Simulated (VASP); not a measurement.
# Compounds in the wurtzite structure: relaxed cell and band gap

LDA (Wigner), VASP 6.6.1. ENCUT (eV): 600. Cutoff, mesh and other numerical settings are chosen for each system.

| System | k mesh | Volume (Å³/atom) | Gap, path and mesh (eV) |
|---|---|---|---|
| GaN | 7 × 7 × 4 | 11.42 | 1.86 |
| ZnO | 7 × 7 × 4 | 11.70 | 0.60 |
| ZnS | 6 × 6 × 4 | 19.17 | 1.99 |
| CdS | 6 × 6 × 3 | 24.70 | 0.88 |
| CdSe | 6 × 6 × 3 | 28.10 | 0.34 |

Limits: Spin-orbit coupling is left out, which matters most with heavy elements.

## Input for CdSe

INCAR.step1:
```
ALGO     = Normal         # electronic algorithm
EDIFF    = 1E-7           # SCF threshold, eV
EDIFFG   = -0.005         # ionic threshold
ENCUT    = 600            # plane-wave cutoff, eV
GGA      = WI             # functional
GGA_COMPAT= F            
IBRION   = 2              # ionic algorithm
ISIF     = 3              # what is computed and relaxed
ISMEAR   = 0              # smearing method
KPAR     = 2            
LASPH    = T              # aspherical terms in the spheres
LCHARG   = F              # write CHGCAR
LREAL    = F              # projectors in reciprocal space
LWAVE    = F              # write WAVECAR
NELM     = 150            # most SCF steps
NSW      = 60             # ionic steps
PREC     = Accurate       # precision mode
SIGMA    = 0.02           # smearing width, eV
```

INCAR.step2, as INCAR.step1 but for:
```
- NSW = 60
+ NSW = 40
```

INCAR.step3, as INCAR.step2 but for:
```
- EDIFFG = -0.005
- IBRION = 2
- ISIF = 3
- NSW = 40
+ ISIF = 2
+ NBANDS = 26
```

KPOINTS:
```
k-points
0
Gamma
  6 6 3
```

KPOINTS_OPT:
```
path GMKGALHA,LM,KH
8
line-mode
reciprocal
 0.0000000000  0.0000000000  0.0000000000  G
 0.5000000000  0.0000000000  0.0000000000  M

 0.5000000000  0.0000000000  0.0000000000  M
 0.3333333333  0.3333333333  0.0000000000  K

 0.3333333333  0.3333333333  0.0000000000  K
 0.0000000000  0.0000000000  0.0000000000  G

 0.0000000000  0.0000000000  0.0000000000  G
[... 7 lines left out ...]

 0.3333333333  0.3333333333  0.5000000000  H
 0.0000000000  0.0000000000  0.5000000000  A

 0.5000000000  0.0000000000  0.5000000000  L
 0.5000000000  0.0000000000  0.0000000000  M

 0.3333333333  0.3333333333  0.0000000000  K
 0.3333333333  0.3333333333  0.5000000000  H
```

POSCAR.step1:
```
CdSe
1.0
    4.3000000000      0.0000000000      0.0000000000
   -2.1500000000      3.7239092363      0.0000000000
    0.0000000000      0.0000000000      7.0200000000
Cd Se
2 2
Direct
    0.6666666667      0.3333333333      0.5000000000
    0.3333333333      0.6666666667      0.0000000000
    0.6666666667      0.3333333333      0.8850000000
    0.3333333333      0.6666666667      0.3850000000
```

Commands (each step's output is kept before the next begins):
```
cat potpaw_LDA.64/Cd/POTCAR potpaw_LDA.64/Se/POTCAR > POTCAR
cp INCAR.step1 INCAR
cp POSCAR.step1 POSCAR
mpirun -np 2 vasp_std > vasp.out
cp CONTCAR POSCAR
rm WAVECAR CHG
cp INCAR.step2 INCAR
mpirun -np 2 vasp_std > vasp.out
cp CONTCAR POSCAR
rm WAVECAR CHG
cp INCAR.step3 INCAR
mpirun -np 2 vasp_std > vasp.out
```

Run times: 5 timed runs behind this (inputs of 4 atoms) took 56 s to 3.2 min of wall time each (median 2.5 min), on 2 MPI ranks of various AMD EPYC and Intel Xeon processors. The hosts were shared, so the times are rough.
